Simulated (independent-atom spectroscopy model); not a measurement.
**Na₂PdC₂: neutron scattering length density**

Material: Na₂PdC₂, density 3.145 g/cm³ (from a DFT-relaxed cell). Computed from tabulated neutron scattering lengths and cross sections; absorption goes as the wavelength, and magnetic scattering is left out.

Input settings:

```yaml
task: "neutron"
elements: ["Na", "Pd", "C"]
counts: [2, 1, 2]
density: 3.145   # g/cm^3
wavelength: 4.75   # A
hydrogen: "none present"
```

Wavelength 4.75 Å.

```
Scattering length density                                : 2.84 × 10⁻⁶ Å⁻²
Critical q                                               : 0.0120 Å⁻¹
Absorption coefficient                                   : 0.226 cm⁻¹
Incoherent coefficient                                   : 0.0358 cm⁻¹
N × coherent cross section (no crystal structure)        : 0.202 cm⁻¹
1/e length, absorption and incoherent                    : 38.2 mm
X-ray scattering length density at Cu Kα (rₑNΣf₁, Henke) : 24.3 × 10⁻⁶ Å⁻²
```
